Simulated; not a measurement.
# BP (P6_3mc): single point with PBE

Aim: the single point of BP with PBE.

All numbers are computed with an electronic-structure code; they aren't measurements. Logs are shortened: lines on timing, memory, paths and dates and some standing lists are left out, and cuts for length are marked.

**1. The structure**

Symmetry: P6_3mc, No. 186, hexagonal system. The conventional cell has a = 3.188 Å, b = 3.188 Å, c = 5.290 Å, α = 90.00°, β = 90.00°, γ = 120.00°. Around P (site symmetry 3m) lie 4 B at 1.96 to 1.98 Å. Around B (site symmetry 3m) lie 4 P at 1.96 to 1.98 Å.

Measurements of this composition are mostly on another form, of space group No. 216.

**2. Single point, PBE**

Contents of input.yaml:

```yaml
crystal:
  lattice:
    - [3.1883156361, 0.0, 0.0]
    - [-1.5941578181, 2.7611623362, 0.0]
    - [0.0, 0.0, 5.29007353]
  atoms:
    - { symbol: P, position: [0.3333333333, 0.6666666667, 0.37459266] }
    - { symbol: P, position: [0.6666666667, 0.3333333333, 0.87459266] }
    - { symbol: B, position: [0.3333333333, 0.6666666667, 0.00040734] }
    - { symbol: B, position: [0.6666666667, 0.3333333333, 0.50040734] }
kpoints:
  mp_grid: { grid: [6, 6, 3] }
scf:
  occupations: { method: fermi_dirac, width: 0.03 }
hamiltonian:
  xc: pbe
  pseudopotentials: { kind: all_electron, lapw: { basis_error: 0.002 } }
output:
  forces: true
  stress: true
  eigenvalues: true
```

Potentials or basis: all-electron LAPW, scalar-relativistic.

The run is started by

```console
dft run input.yaml --threads 2 --pin off --max-ram 6144MiB --backend cpu --events-out ev --progress --plain --runs-dir out
```

Standard output:

```text
Warning: RAYON_NUM_THREADS=2 ignored (pool sized by the plan → 2); use --threads N
LAPW: plane waves up to 8.193 Å⁻¹, error target 2.0e-3 eV per atom; small_component_spin mean_spin; B in spheres of 0.905 Å, 5 of its electrons in bands, Dirac shells []; P in spheres of 1.052 Å, 13 of its electrons in bands, Dirac shells [] (how accurate: hamiltonian.pseudopotentials.lapw.basis_error, Limitations)
Engine: dft, aarch64-unknown-linux-gnu
Pseudopotentials: kind: all_electron
Pseudopotential: P, LAPW, valence charge 13, lapw/all_electron/scalar/gaussian/P, Koelling and Harmon's equation, gaussian nucleus
Pseudopotential: B, LAPW, valence charge 5, lapw/all_electron/scalar/gaussian/B, Koelling and Harmon's equation, gaussian nucleus
Functional definition: PBE
  parameter kappa = 0.804
  parameter beta = 0.06672455060314922
  exchange = pbe_x(kappa = kappa, mu = beta*pi^2/3)
  correlation = pbe_c(beta = beta)
Crystal: 4 atoms, lattice volume = 46.571 Å³
Basis set: ecut = 255.74455037634777 eV, 403 PW (Γ), exchange–correlation at level 2
Bands: 22, of which v1, the nominal top of the filled ones, is band 18 counted from 1 (17 counted from 0)
Symmetry: 12 space group operations
Space group: P63mc (ITA 186), of the structure as read, at distance tolerance 3.6e-5 Å
k-points: 14 of 108 (time reversal used)
Non-local potential: P, projectors of the file, none
Non-local potential: B, projectors of the file, none
Initial density: superposition of atomic densities (chi_scale 0.1, normalization cell, long waves kept (reshape's long-wave potential 0.00 eV rms))
Initial wavefunctions: plane waves of lowest kinetic energy (no species holds an atomic orbital)
Functional: x = pbe(κ = 0.804, μ = 0.2195149727645171), c = pbe(β = 0.06672455060314922)
iter 1 solved again at ethr=1.08e-2 eV; its pass at ethr=1.00e-1 eV (dr2=3.88e0 eV) is discarded
SCF iter   1: F=—  HF=-19973.336173 eV  |F-HF|=—  |Δ(HF+E_count)|=         —  Δρ=8.64e-2  dr2=3.89e0  ethr=1.08e-2  ⟨swp⟩=2.1  Hψ=2262  notcnv=0
preconditioner: auto → Resta (q_TF=auto, 2.614 Å⁻¹)  ε∞=4.9  [insulator: Δε(μ)=1.925 eV  Ē_g=10.968 eV  σ=0.030 eV  W_gap=1.00  n_scr=22 (ndim 8)  ℏωp=21.8 eV  f_vac=0.000  D(μ)=0.00/eV (n_scr^D=0)  ε∞_Penn≈4.9]
SCF iter   2: F=—  HF=-19972.222953 eV  |F-HF|=—  |Δ(HF+E_count)|=    1.11e0  Δρ=4.18e-2  dr2=8.89e-1  ethr=1.08e-2  ⟨swp⟩=2.3  Hψ=832  notcnv=0
SCF iter   3: F=—  HF=-19971.984412 eV  |F-HF|=—  |Δ(HF+E_count)|=   2.39e-1  Δρ=1.41e-2  dr2=1.19e-1  ethr=2.47e-3  ⟨swp⟩=3.0  Hψ=861  notcnv=0
iter 4 solved again at ethr=9.96e-6 eV; its pass at ethr=3.30e-4 eV (dr2=3.59e-3 eV) is discarded
SCF iter   4: F=—  HF=-19971.965126 eV  |F-HF|=—  |Δ(HF+E_count)|=         —  Δρ=2.53e-3  dr2=3.54e-3  ethr=9.96e-6  ⟨swp⟩=2.1  Hψ=1510  notcnv=0
the basis was enlarged: its passes take 1.4 MiB over the memory plan, 2 of 2 planned eigensolver slots
SCF iter   5: F=—  HF=-19971.967715 eV  |F-HF|=—  |Δ(HF+E_count)|=   2.59e-3  Δρ=6.59e-4  dr2=1.70e-4  ethr=9.83e-6  ⟨swp⟩=3.0  Hψ=886  notcnv=0
SCF iter   6: F=—  HF=-19971.967962 eV  |F-HF|=—  |Δ(HF+E_count)|=   2.47e-4  Δρ=1.65e-4  dr2=1.17e-5  ethr=4.72e-7  ⟨swp⟩=3.0  Hψ=885  notcnv=0
SCF iter   7: F=—  HF=-19971.967989 eV  |F-HF|=—  |Δ(HF+E_count)|=   2.69e-5  Δρ=2.64e-5  dr2=3.03e-7  ethr=3.26e-8  ⟨swp⟩=3.0  Hψ=881  notcnv=0
SCF iter   8: F=-19971.967989 eV  HF=-19971.967989 eV  |F-HF|=3.19e-8  |Δ(HF+E_count)|=   5.39e-7  Δρ=7.90e-6  dr2=2.58e-8  ethr=8.41e-10  ⟨swp⟩=3.0  Hψ=860  notcnv=0
SCF 1 converged in 8 iterations: F = -19971.967989 eV  dr2 = 2.58e-8
SCF converged after 8 iterations
Free energy (F): -19971.967989 eV
Harris-Foulkes:  -19971.967989 eV  (|F-HF|=3.19e-8)
Internal energy: -19971.967989 eV  (E = F + TS)
E sigma→0 (E₀):  -19971.967989 eV
Fermi energy:    11.073632 eV
--- Per-component energies (eV) ---
  E_band       = -2526.385451
  E_kinetic    = 20032.799645
  E_xc         = -1487.419167
  E_electrostatic = -38517.348467  (all electrons and nuclei)
  E_smearing   = -0.000000  (= −TS)
  E_closure    = 0.000000  (closes the sum)
  E_atoms      = -19946.222652  (free atoms, spherical and without spin; not in F)
  Σ components = -19971.967989   (vs F -19971.967989, Δ=0.00e0)
  Basis errors (estimates in eV, not in F): energy 1.3e-3 per atom: plane waves 1.3e-3 (7.5e-4 summed), levels above the bands 1.0e-64, relativity 7.8e-9, radial functions 4.6e-5, core shells 3.6e-13; eigenvalues (radial functions only) 4.5e-6; not estimated: angular momenta, meshes, grids; target (lapw.basis_error) 2.0e-3; muffin-tin radii B 0.905 Å, P 1.052 Å
--- Forces (eV/Å), atoms counted from 1 ---
  atom   1  P      0.00000000     0.00000000     0.00654678
  atom   2  P     -0.00000000    -0.00000000     0.00654678
  atom   3  B      0.00000000     0.00000000    -0.00655766
  atom   4  B     -0.00000000    -0.00000000    -0.00655766
  max |Σ_I F_I| component: 2.18e-5 eV/Å
--- Stress (GPa, compression-positive) ---
        1.905727      -0.000000       0.000000
       -0.000000       1.905727       0.000000
        0.000000       0.000000       1.424523
  P = ⅓ Tr σ = 1.7453 GPa (17.453 kbar)
--- Band table (eV; the first three rows and the last of 14) ---
  k-point 0: bands = ["-162.7018", "-162.7018", "-158.1175", "-158.1175", "-108.5977", "-108.5976", "-108.5915", "-108.5915", "-108.5914", "-108.5914", "-5.2498", "-2.0115", "1.1833", "8.4399", "8.4399", "10.1205", "10.5595", "10.5595", "13.3055", "13.3055", "13.7583", "13.7729"]
  k-point 1: bands = ["-162.7018", "-162.7018", "-158.1175", "-158.1175", "-108.5977", "-108.5976", "-108.5915", "-108.5915", "-108.5914", "-108.5914", "-4.7611", "-3.3730", "3.4381", "7.3030", "8.8233", "8.8233", "9.8137", "9.8137", "14.0180", "14.0468", "14.0468", "14.3922"]
  k-point 2: bands = ["-162.7018", "-162.7018", "-158.1175", "-158.1174", "-108.5977", "-108.5976", "-108.5915", "-108.5915", "-108.5915", "-108.5914", "-4.8016", "-1.5986", "1.5585", "6.1645", "7.6418", "8.5937", "9.4537", "9.8452", "12.8635", "14.2587", "14.3763", "15.6848"]
  k-point 13: bands = ["-162.7018", "-162.7018", "-158.1174", "-158.1174", "-108.5976", "-108.5976", "-108.5915", "-108.5915", "-108.5915", "-108.5915", "-0.6849", "-0.6849", "2.1047", "2.1047", "3.5244", "4.7669", "7.1611", "7.1611", "13.5670", "14.4799", "14.4799", "17.3045"]
```

Wall time 3.6 s (2 threads of Arm Neoverse V1, shared host); peak memory 0.24 GiB.

Results:

* Free energy: -19971.9680 eV
* Pressure: 1.7 GPa
* Largest force: 0.007 eV/Å
* Band gap on the k mesh: 1.03 eV, indirect (least direct gap 2.75 eV)

Forces on the atoms (eV/Å):
```
P    0.000  0.000  0.007
P    0.000  0.000  0.007
B    0.000  0.000 -0.007
B    0.000  0.000 -0.007
```

Levels at points of the mesh, in eV from the valence-band top:
```tsv
k point	band 16	band 17	band 18	band 19	band 20	band 21
(0.00, 0.00, 0.00)	-0.44	0.00	0.00	2.75	2.75	3.20
(0.00, -0.50, 0.00)	-4.36	-4.24	-2.07	1.18	3.75	4.47
```

Caveat: an odd mesh through Γ misses points on the zone boundary, where band edges often lie.
